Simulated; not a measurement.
# HfS2 (1T): relaxing cell and atoms and phonons

Aim: for HfS2 (1T), 5 runs in a chain (relaxing cell and atoms and phonons).

Computed with an electronic-structure code (DFT PBEsol+D3(BJ), scalar-relativistic, plane waves, PAW, unless a step's input says otherwise).

**What is known from experiment.**

HfS₂, 1T phase (P-3m1): measured values for comparison with calculation

The lattice constants are a = 3.63 Å and c = 5.86 Å for the bulk crystal, quoted from earlier experiment [1, 2]. They suit a check of the relaxed one-layer cell, where c mainly tests the treatment of interlayer dispersion forces.

For the fundamental gap, which is indirect, the quoted experimental values are 1.96, 1.87 and 1.80 eV [1, 2]. This spread of 0.16 eV limits how finely a computed gap can be judged.

The absorption edge of bulk-like flakes moves by −5.13 meV/kbar under hydrostatic pressure at room temperature [1, 2]. The edge was found by extrapolating the squared absorption to zero, and the slope comes from a linear fit. With the help of calculations, the edge is attributed to the direct transition at Γ [1, 2]. The coefficient should therefore be set beside the computed shift of that transition, not that of the indirect gap.

Raman scattering on bulk crystals grown by vapour transport gives linear pressure coefficients of 2.14 cm⁻¹/GPa for the Eg mode, below the first pressure-driven transition, and 4.36 cm⁻¹/GPa for A1g, both at room temperature [3]. Calculated slopes are best taken from 1T cells relaxed at each pressure.

A refractive index of about 2.5 across the measured visible range was derived from the reflectance of a thick flake [4]. It is a single rough value for the whole range, and the reflectance of about 5.6% quoted with it does not match such an index, so it should not be used to judge a calculation.

Sources

[1] "Stress-Tuned Optical Transitions in Layered 1T-MX2 (M= Hf, Zr, Sn; X= S, Se) Crystals" (2022, arXiv:2210.12074)
[2] "Stress-Tuned Optical Transitions in Layered 1T-MX2 (M=Hf, Zr, Sn; X=S, Se) Crystals" (2022, doi:10.3390/nano12193433)
[3] "Pressure-driven phase transitions in bulk HfS$_2$" (2021, arXiv:2110.10991)
[4] "Strain-engineered inverse charge-funnelling in layered semiconductors" (2018, arXiv:1801.09434)

This is context; the session makes no direct comparison.

## (1) The starting structure

Symmetry: P-3m1, No. 164, trigonal system. The conventional cell has a = 3.357 Å, b = 3.357 Å, c = 5.165 Å, α = 90.00°, β = 90.00°, γ = 120.00°. Hf (site symmetry -3m) is surrounded by 6 S at 2.45 Å. S (site symmetry 3m) has 3 Hf at 2.45 Å as nearest neighbours.

As a file:

```
Hf S
1.0
     3.35724    0.00000    0.00000
    -1.67862    2.90746    0.00000
     0.00000    0.00000    5.16501
Hf S
1 2
Direct
  0.00000 0.00000 0.00000
  0.33333 0.66667 0.29066
  0.66667 0.33333 0.70934
```

## (2) Cell and atoms relaxed at 20 GPa

It takes the final geometry of an earlier run.

Contents of input.yaml:

```yaml
crystal:
  lattice:
    - [3.3572403155, 0.0, 0.0]
    - [-1.6786201578, 2.9074553999, 0.0]
    - [0.0, 0.0, 5.1650105964]
  atoms:
    - { symbol: Hf, position: [0.0, 0.0, 0.0] }
    - { symbol: S, position: [0.3333333333, 0.6666666667, 0.2906627347] }
    - { symbol: S, position: [0.6666666667, 0.3333333333, 0.7093372653] }
scf:
  occupations: { method: gaussian, width: 0.02 }
output:
  forces: true
  stress: true
  eigenvalues: true
hamiltonian:
  xc: pbesol
  dispersion: d3bj
basis:
  ecutwfc: 500
kpoints:
  mp_grid: { grid: [12, 12, 8] }
relax:
  f_tol: 0.001
  max_steps: 60
  cell: { stress_tol: 0.01, p_target: 20 }
```

Launch:

```
> dft run input.yaml --threads 3 --pin off --max-ram 8192MiB --backend cpu --events-out ev --progress --plain --runs-dir out
```

Standard output:

```text
Warning: RAYON_NUM_THREADS=3 ignored (pool sized by the plan → 3); use --threads N
Engine: dft, aarch64-unknown-linux-gnu
Pseudopotentials: kind: paw
Pseudopotential: Hf, paw, valence charge 26, recommended cutoff 420 eV (normal), Hf.paw
Pseudopotential: S, paw, valence charge 6, recommended cutoff 420 eV (normal), S.paw
Functional definition: PBEsol
  exchange = pbesol_x
  correlation = pbesol_c
Crystal: 3 atoms, lattice volume = 50.416 Å³
Basis set: ecut = 500 eV, 1267 PW (Γ), exchange–correlation on 50×50×80 points (8 copies of the dense FFT grid, shifted against one another)
Bands: 23, of which v1, the nominal top of the filled ones, is band 19 counted from 1 (18 counted from 0)
Symmetry: 12 space group operations
Space group: P-3m1 (ITA 164), of the structure as read, at distance tolerance 3.7e-5 Å
k-points: 131 of 1152
Non-local potential: Hf, projectors of the file, l = 0: 3, l = 1: 2, l = 2: 2, l = 3: 3
Non-local potential: S, projectors of the file, l = 0: 2, l = 1: 2, l = 2: 2
PAW form: soft (Blöchl's): semilocal exchange-correlation on the pseudo side does not see the compensation charge
PAW frozen core: Hf, regenerated for the run's functional, and the local potential with it (the file was generated under x = pbe(κ = 0.804, μ = 0.2195149727645171), c = pbe(β = 0.06672455060314922))
PAW frozen core: S, regenerated for the run's functional, and the local potential with it (the file was generated under x = pbe(κ = 0.804, μ = 0.2195149727645171), c = pbe(β = 0.06672455060314922))
PAW one-centre angular grid: Hf, 590 points (default); XC on 64 Gauss nodes
PAW one-centre angular grid: S, 110 points (default); XC on 64 Gauss nodes
Initial density: superposition of atomic densities (neutral atoms: chi_scale 0, normalization atom), corrected by the library's trained network
Initial wavefunctions: pseudopotential atomic-orbital guess
Functional: x = pbesol(κ = 0.804, μ = 0.12345679012345678), c = pbesol(β = 0.046)
SCF iter   1: F=—  HF=-17373.157753 eV  |F-HF|=—  |Δ(HF+E_count)|=         —  Δρ=5.71e-3  dr2=2.21e-2  ethr=1.77e-3  ⟨swp⟩=6.0  Hψ=13538  notcnv=0
preconditioner: auto → Resta (q_TF=auto, 2.603 Å⁻¹)  ε∞=5.0  [insulator: Δε(μ)=0.026 eV  Ē_g=15.645 eV  σ=0.020 eV  W_gap=0.59  n_scr=22 (ndim 8)  ℏωp=31.4 eV  f_vac=0.003  D(μ)=0.29/eV (n_scr^D=0)  ε∞_Penn≈5.0]
SCF iter   2: F=—  HF=-17373.152267 eV  |F-HF|=—  |Δ(HF+E_count)|=   5.49e-3  Δρ=2.28e-3  dr2=2.34e-3  ethr=5.82e-5  ⟨swp⟩=2.4  Hψ=5668  notcnv=0  defer=2
SCF iter   3: F=—  HF=-17373.152059 eV  |F-HF|=—  |Δ(HF+E_count)|=   2.08e-4  Δρ=7.89e-4  dr2=3.32e-4  ethr=6.15e-6  ⟨swp⟩=2.1  Hψ=4159  notcnv=0  defer=2
SCF iter   4: F=—  HF=-17373.152070 eV  |F-HF|=—  |Δ(HF+E_count)|=   1.11e-5  Δρ=3.41e-4  dr2=7.06e-5  ethr=8.73e-7  ⟨swp⟩=2.0  Hψ=5500  notcnv=0  defer=2
SCF iter   5: F=—  HF=-17373.152037 eV  |F-HF|=—  |Δ(HF+E_count)|=   3.34e-5  Δρ=1.02e-4  dr2=4.43e-6  ethr=1.86e-7  ⟨swp⟩=2.0  Hψ=5469  notcnv=0  defer=2
SCF iter   6: F=—  HF=-17373.152040 eV  |F-HF|=—  |Δ(HF+E_count)|=   3.15e-6  Δρ=3.05e-5  dr2=1.32e-6  ethr=1.17e-8  ⟨swp⟩=2.4  Hψ=5190  notcnv=0  defer=2
SCF iter   7: F=-17373.152040 eV  HF=-17373.152040 eV  |F-HF|=2.79e-9  |Δ(HF+E_count)|=   5.71e-8  Δρ=7.53e-6  dr2=3.17e-8  ethr=2.63e-10  ⟨swp⟩=3.1  Hψ=12106  notcnv=0
the search or the solves at the SCF's close seem to have found levels that the self-consistency loop had missed (the run counts 1). By its estimate they hold under 1e-12 electrons; where the run keeps them, the occupations were computed again with them
SCF 1 converged in 7 iterations: F = -17373.152040 eV  dr2 = 3.17e-8
relax step   1: F+E_penalty+E_count = -17373.15203994 eV  Δ(F+E_penalty+E_count) = +0.000e0 eV  max|allowed force component| = 6.790e-5 eV/Å  Δτ_max = 0.0000 Å  P = +14.997 GPa  Ω = 50.416 Å³  (7 SCF iters, dr2 threshold 1.00e-7 eV, accepted)
Crystal: 3 atoms, lattice volume = 46.741 Å³
Basis set: ecut = 500 eV, 1153 PW (Γ), exchange–correlation on 50×50×80 points (8 copies of the dense FFT grid, shifted against one another)
Initial density: handed on by an earlier stage of this run
Initial wavefunctions: those handed on with the density
iter 1 solved again at ethr=1.10e-3 eV; its pass at ethr=3.10e-3 eV (dr2=4.17e-1 eV) is discarded
SCF iter   1: F=—  HF=-17372.786227 eV  |F-HF|=—  |Δ(HF+E_count)|=         —  Δρ=1.47e-2  dr2=4.20e-1  ethr=1.10e-3  ⟨swp⟩=1.0  Hψ=17790  notcnv=0
preconditioner: auto → Kerker (q_TF=auto, 2.636 Å⁻¹)  [metal: Δε(μ)=0.018 eV  Ē_g=15.854 eV  σ=0.020 eV  W_gap=0.45  n_scr=22 (ndim 8)  ℏωp=32.6 eV  f_vac=0.000  D(μ)=1.16/eV (n_scr^D=2)]
SCF iter   2: F=—  HF=-17372.727422 eV  |F-HF|=—  |Δ(HF+E_count)|=   5.88e-2  Δρ=6.97e-3  dr2=1.06e-1  ethr=1.10e-3  ⟨swp⟩=2.0  Hψ=3641  notcnv=0
SCF iter   3: F=—  HF=-17372.707483 eV  |F-HF|=—  |Δ(HF+E_count)|=   1.99e-2  Δρ=2.81e-3  dr2=1.21e-2  ethr=2.80e-4  ⟨swp⟩=2.1  Hψ=5247  notcnv=0
SCF iter   4: F=—  HF=-17372.702965 eV  |F-HF|=—  |Δ(HF+E_count)|=   4.52e-3  Δρ=1.85e-3  dr2=3.00e-3  ethr=3.19e-5  ⟨swp⟩=2.3  Hψ=5356  notcnv=0
SCF iter   5: F=—  HF=-17372.702331 eV  |F-HF|=—  |Δ(HF+E_count)|=   6.33e-4  Δρ=6.06e-4  dr2=1.67e-4  ethr=7.89e-6  ⟨swp⟩=2.1  Hψ=5420  notcnv=0
SCF iter   6: F=—  HF=-17372.702310 eV  |F-HF|=—  |Δ(HF+E_count)|=   2.14e-5  Δρ=1.42e-4  dr2=1.73e-5  ethr=4.40e-7  ⟨swp⟩=2.1  Hψ=4878  notcnv=0
SCF iter   7: F=—  HF=-17372.702314 eV  |F-HF|=—  |Δ(HF+E_count)|=   4.31e-6  Δρ=4.74e-5  dr2=1.39e-6  ethr=4.54e-8  ⟨swp⟩=2.0  Hψ=5450  notcnv=0
SCF iter   8: F=-17372.702314 eV  HF=-17372.702314 eV  |F-HF|=6.56e-8  |Δ(HF+E_count)|=   2.30e-7  Δρ=1.22e-5  dr2=7.79e-8  ethr=7.89e-10  ⟨swp⟩=5.2  Hψ=13378  notcnv=0
SCF 2 converged in 8 iterations: F = -17372.702314 eV  dr2 = 7.79e-8
relax step   2: F+E_penalty+E_count = -17372.70231400 eV  Δ(F+E_penalty+E_count) = +4.497e-1 eV  max|allowed force component| = 1.184e-1 eV/Å  Δτ_max = 0.0572 Å  P = +24.172 GPa  Ω = 46.741 Å³  energy of the carried Pulay correction = +2.993e-4 eV  (8 SCF iters, dr2 threshold 3.00e-7 eV, accepted)
Crystal: 3 atoms, lattice volume = 48.402 Å³
Basis set: ecut = 500 eV, 1207 PW (Γ), exchange–correlation on 50×50×80 points (8 copies of the dense FFT grid, shifted against one another)
iter 1 solved again at ethr=2.38e-4 eV; its pass at ethr=3.10e-3 eV (dr2=9.06e-2 eV) is discarded
SCF iter   1: F=—  HF=-17372.951198 eV  |F-HF|=—  |Δ(HF+E_count)|=         —  Δρ=6.61e-3  dr2=9.09e-2  ethr=2.38e-4  ⟨swp⟩=1.0  Hψ=17424  notcnv=0
preconditioner: auto → Kerker (q_TF=auto, 2.620 Å⁻¹)  [metal: Δε(μ)=0.003 eV  Ē_g=15.702 eV  σ=0.020 eV  W_gap=0.09  n_scr=22 (ndim 8)  ℏωp=32.0 eV  f_vac=0.001  D(μ)=0.95/eV (n_scr^D=2)]
SCF iter   2: F=—  HF=-17372.938532 eV  |F-HF|=—  |Δ(HF+E_count)|=   1.27e-2  Δρ=3.28e-3  dr2=2.50e-2  ethr=2.38e-4  ⟨swp⟩=2.0  Hψ=3633  notcnv=0
preconditioner: auto → Resta (q_TF=auto, 2.620 Å⁻¹)  ε∞=5.1  [insulator: Δε(μ)=0.025 eV  Ē_g=15.729 eV  σ=0.020 eV  W_gap=0.55  n_scr=22 (ndim 8)  ℏωp=32.0 eV  f_vac=0.001  D(μ)=0.89/eV (n_scr^D=2)  ε∞_Penn≈5.1]
SCF iter   3: F=—  HF=-17372.933598 eV  |F-HF|=—  |Δ(HF+E_count)|=   4.93e-3  Δρ=1.18e-3  dr2=1.51e-3  ethr=6.58e-5  ⟨swp⟩=2.4  Hψ=5254  notcnv=0
SCF iter   4: F=—  HF=-17372.932792 eV  |F-HF|=—  |Δ(HF+E_count)|=   8.06e-4  Δρ=7.50e-4  dr2=3.18e-4  ethr=3.97e-6  ⟨swp⟩=2.0  Hψ=6011  notcnv=0
SCF iter   5: F=—  HF=-17372.932722 eV  |F-HF|=—  |Δ(HF+E_count)|=   6.96e-5  Δρ=2.40e-4  dr2=2.90e-5  ethr=8.37e-7  ⟨swp⟩=2.0  Hψ=4737  notcnv=0
SCF iter   6: F=—  HF=-17372.932723 eV  |F-HF|=—  |Δ(HF+E_count)|=   3.97e-7  Δρ=3.98e-5  dr2=9.14e-7  ethr=7.63e-8  ⟨swp⟩=2.0  Hψ=4872  notcnv=0
SCF iter   7: F=-17372.932723 eV  HF=-17372.932723 eV  |F-HF|=4.62e-8  |Δ(HF+E_count)|=   7.67e-7  Δρ=1.25e-5  dr2=8.98e-8  ethr=7.89e-10  ⟨swp⟩=5.0  Hψ=13363  notcnv=0
SCF 3 converged in 7 iterations: F = -17372.932723 eV  dr2 = 8.98e-8
relax step   3: F+E_penalty+E_count = -17372.93272332 eV  Δ(F+E_penalty+E_count) = -2.304e-1 eV  max|allowed force component| = 1.153e-2 eV/Å  Δτ_max = 0.0303 Å  P = +19.876 GPa  Ω = 48.402 Å³  energy of the carried Pulay correction = +1.617e-4 eV  (7 SCF iters, dr2 threshold 3.00e-7 eV, accepted)
[... 10 lines left out ...]
relax step   4: F+E_penalty+E_count = -17372.94016677 eV  Δ(F+E_penalty+E_count) = -7.443e-3 eV  max|allowed force component| = 4.243e-4 eV/Å  Δτ_max = 0.0005 Å  P = +19.815 GPa  Ω = 48.459 Å³  energy of the carried Pulay correction = +1.564e-4 eV  (5 SCF iters, dr2 threshold 3.00e-7 eV, accepted)
[... 10 lines left out ...]
relax step   5: F+E_penalty+E_count = -17372.92919906 eV  Δ(F+E_penalty+E_count) = +1.097e-2 eV  max|allowed force component| = 1.177e-3 eV/Å  Δτ_max = 0.0009 Å  P = +19.999 GPa  Ω = 48.369 Å³  energy of the carried Pulay correction = +1.641e-4 eV  (6 SCF iters, dr2 threshold 3.00e-7 eV, accepted)
[... 9 lines left out ...]
relax step   6: F+E_penalty+E_count = -17372.92908622 eV  Δ(F+E_penalty+E_count) = +1.128e-4 eV  max|allowed force component| = 4.140e-3 eV/Å  Δτ_max = 0.0003 Å  P = +19.978 GPa  Ω = 48.368 Å³  energy of the carried Pulay correction = +1.641e-4 eV  (5 SCF iters, dr2 threshold 3.60e-10 eV, rejected (line search))
[... 10 lines left out ...]
relax step   7: F+E_penalty+E_count = -17372.92907068 eV  Δ(F+E_penalty+E_count) = +1.284e-4 eV  max|allowed force component| = 2.817e-4 eV/Å  Δτ_max = 0.0001 Å  P = +19.999 GPa  Ω = 48.368 Å³  energy of the carried Pulay correction = +1.641e-4 eV  (7 SCF iters, accepted)
Initial wavefunctions: pseudopotential atomic-orbital guess (no wavefunctions were taken with the density)
iter 1 solved again at ethr=1.23e-7 eV; its pass at ethr=3.10e-3 eV (dr2=4.69e-5 eV) is discarded
SCF iter   1: F=—  HF=-17372.928923 eV  |F-HF|=—  |Δ(HF+E_count)|=         —  Δρ=2.31e-5  dr2=2.03e-8  ethr=1.23e-7  ⟨swp⟩=3.0  Hψ=22088  notcnv=0
eigensolver tolerance schedule: the retry pair's looser diagonalisation over-reported the residual by 2305.78 of it (diagonalisation noise at 0.10 of the residual, at the tolerance the schedule requests for it); recorded, not acted on — ethr = c·dr2/N_el stays at c = 1.0e-1
SCF iter   2: F=—  HF=-17372.928918 eV  |F-HF|=—  |Δ(HF+E_count)|=   4.79e-6  Δρ=1.41e-5  dr2=2.45e-8  ethr=5.35e-11  ⟨swp⟩=2.6  Hψ=6016  notcnv=0
SCF iter   3: F=—  HF=-17372.928918 eV  |F-HF|=—  |Δ(HF+E_count)|=   6.16e-9  Δρ=7.66e-6  dr2=4.52e-9  ethr=5.35e-11  ⟨swp⟩=2.0  Hψ=5086  notcnv=0
SCF iter   4: F=—  HF=-17372.928918 eV  |F-HF|=—  |Δ(HF+E_count)|=   3.58e-9  Δρ=3.18e-6  dr2=7.64e-10  ethr=1.19e-11  ⟨swp⟩=2.3  Hψ=5046  notcnv=0
SCF iter   5: F=—  HF=-17372.928918 eV  |F-HF|=—  |Δ(HF+E_count)|=  8.69e-10  Δρ=8.47e-7  dr2=4.99e-11  ethr=2.01e-12  ⟨swp⟩=2.0  Hψ=5357  notcnv=0
SCF iter   6: F=—  HF=-17372.928918 eV  |F-HF|=—  |Δ(HF+E_count)|=  8.00e-11  Δρ=1.45e-7  dr2=1.72e-12  ethr=1.00e-12  ⟨swp⟩=1.0  Hψ=3013  notcnv=0
SCF iter   7: F=-17372.928918 eV  HF=-17372.928918 eV  |F-HF|=7.28e-12  |Δ(HF+E_count)|=  3.64e-12  Δρ=1.36e-8  dr2=2.60e-14  ethr=1.00e-12  ⟨swp⟩=4.4  Hψ=11279  notcnv=0
SCF 8 converged in 7 iterations: F = -17372.928918 eV  dr2 = 2.60e-14
relax step   8: F+E_penalty+E_count = -17372.92891790 eV  Δ(F+E_penalty+E_count) = +1.528e-4 eV  max|allowed force component| = 3.417e-4 eV/Å  Δτ_max = 0.0000 Å  P = +19.997 GPa  Ω = 48.368 Å³  stress off target by 9.52e-3 GPa  SCF on the basis re-selected at this cell (its energy is not comparable with the rows above)  (7 SCF iters)
basis re-selected at this cell: Δ(F+E_penalty+E_count) = +1.528e-4 eV, ΔP = -0.001 GPa vs the last step (what re-selecting the basis moved, of the pressure what is left beyond the Pulay correction that the steps carried, after the strain that the cell walked since its last selection, with what the two solves' SCF thresholds leave and, on support functions, any second-order correction that the steps lacked; it is no measure of the basis error at this ecutwfc). This SCF's stress stands 9.52e-3 GPa from its target on what of the cell is left free (relax.cell.stress_tol is 1.00e-2 GPa) and its largest allowed force component is 3.42e-4 eV/Å (relax.f_tol is 1.00e-3 eV/Å): within both
SCF converged after 7 iterations
Free energy (F): -17372.928918 eV
Harris-Foulkes:  -17372.928918 eV  (|F-HF|=7.28e-12)
Internal energy: -17372.928734 eV  (E = F + TS)
E sigma→0 (E₀):  -17372.928826 eV
Entropy (-TS):   -0.000184 eV (-0.061 meV/atom)
Fermi energy:    15.056041 eV
--- Per-component energies (eV) ---
  E_band       = 11.239606
  E_kinetic    = 650.457482
  E_local      = -6868.272152  (includes V_loc(G=0)·N_el)
  E_nonlocal   = -1178.935766
  E_hartree    = 3225.341828
  E_xc         = -495.702981
  E_vxc        = -448.317250  (∫ρ·V_xc dr)
  E_paw        = -7977.734450  (= ΣΔE_a)
  E_vpaw       = 1405.623629  (= ΣTr[D̂ρ^β])
  E_aug_tail   = 0.000001  (compensation charges beyond the density's cutoff)
  E_ewald      = -4728.180578
  E_disp       = -1.277107  (pairwise vdW)
  E_core_change = 1.374990  (= ΣΔE_core)
  E_smearing   = -0.000184  (= −TS)
  E_closure    = 0.000000  (closes the sum)
  Σ components = -17372.928918   (vs F -17372.928918, Δ=0.00e0)
--- Forces (eV/Å), atoms counted from 1 ---
  atom   1  Hf    -0.00000000     0.00000000     0.00000000
  atom   2  S     -0.00000000    -0.00000000     0.00034174
  atom   3  S      0.00000000     0.00000000    -0.00034174
  max |Σ_I F_I| component: 4.63e-18 eV/Å
--- Stress (GPa, compression-positive) ---
       20.000753      -0.000000       0.000000
       -0.000000      20.000753       0.000000
        0.000000       0.000000      19.990479
  P = ⅓ Tr σ = 19.9973 GPa (199.973 kbar)
--- Band table (eV; the first three rows and the last of 131) ---
  k-point 0: bands = ["-46.5391", "-15.4386", "-15.1491", "-15.1491", "-0.2723", "2.9040", "3.5115", "3.5164", "3.5164", "3.5576", "3.5576", "3.5658", "3.8355", "7.8186", "11.8524", "11.8524", "15.1584", "15.1584", "15.8187", "16.5856", "16.9223", "16.9223", "19.3083"]
  k-point 1: bands = ["-46.5391", "-15.4394", "-15.1491", "-15.1491", "-0.1845", "2.7607", "3.5107", "3.5163", "3.5163", "3.5576", "3.5576", "3.5658", "3.7298", "8.1462", "11.8873", "11.8873", "15.0145", "15.0145", "15.0535", "16.8847", "16.8847", "17.0233", "19.5597"]
  k-point 2: bands = ["-46.5391", "-15.4414", "-15.1491", "-15.1491", "0.0729", "2.3172", "3.5073", "3.5161", "3.5161", "3.5578", "3.5578", "3.5658", "3.5941", "8.9651", "11.9791", "11.9791", "13.8462", "14.6967", "14.6967", "16.7910", "16.7910", "17.3539", "20.1967"]
  k-point 130: bands = ["-46.5092", "-15.5177", "-15.5177", "-15.3050", "2.4436", "2.4436", "3.5024", "3.5393", "3.5393", "3.5417", "3.5567", "3.6397", "3.6397", "9.5836", "9.5836", "10.6969", "10.8211", "12.6670", "12.6670", "17.6436", "17.6436", "18.4228", "22.8751"]
--- Relaxed structure (7 steps of the walk, 6 accepted, 1 SCFs on fresh bases) ---
  F+E_penalty+E_count = -17372.92891790 eV   max|allowed force component| = 3.417e-4 eV/Å   (the final SCF, on the basis selected at the relaxed cell)
  cell:  # Å, volume = 48.3680 Å³
    - [3.305067204224637, 2.841892424746709e-11, -6.368683956665934e-18]
    - [-1.65253360213693, 2.862272160059137, 3.184341978332973e-18]
    - [-9.798023683038055e-18, -8.423404963938325e-29, 5.112898190288769]
  atoms:
    - { symbol: Hf, position: [1.17701735457526e-34, -2.0355332795651704e-35, -6.997095502838469e-21] }
    - { symbol: S, position: [0.3333333333333333, 0.6666666666666667, 0.2961706520683928] }
    - { symbol: S, position: [0.6666666666666665, 0.3333333333333333, 0.7038293479316071] }
```

It took 32 s on 3 threads of Arm Neoverse V1, shared host; peak memory 0.48 GiB.

Step by step:

```
step  energy from step 1 (eV/cell)  largest force component (eV/Å)  pressure (GPa)  volume (Å³)
   1                        0.0000                          0.0001           15.00        50.42
   2                        0.4497                          0.1184           24.17        46.74
   3                        0.2193                          0.0115           19.88        48.40
   4                        0.2119                          0.0004           19.81        48.46
   5                        0.2228                          0.0012           20.00        48.37
   6                        0.2230                          0.0041           19.98        48.37
   7                        0.2230                          0.0003           20.00        48.37
   8                        0.2231                          0.0003           20.00        48.37
```

Step 1 is the start. Step 8 repeats the geometry before it on a plane-wave basis chosen anew for that cell, so its energy need not be comparable with the rows above. Step 6 was tried and not accepted.

«Before» is this run's own start.

|  | before | after | change |
| --- | --- | --- | --- |
| a (Å) | 3.357 | 3.305 | -1.6 % |
| b (Å) | 3.357 | 3.305 | -1.6 % |
| c (Å) | 5.165 | 5.113 | -1.0 % |
| volume (Å³/atom) | 16.81 | 16.12 | -4.1 % |
| shortest distance (Å) | 2.452 | 2.436 | -0.6 % |
| space group (0.01 Å) | P-3m1 | P-3m1 | same |

Forces and stress were held to the start's 12 operations: a distortion of lower symmetry was not tested.

(Continued in part 2 of 3.)
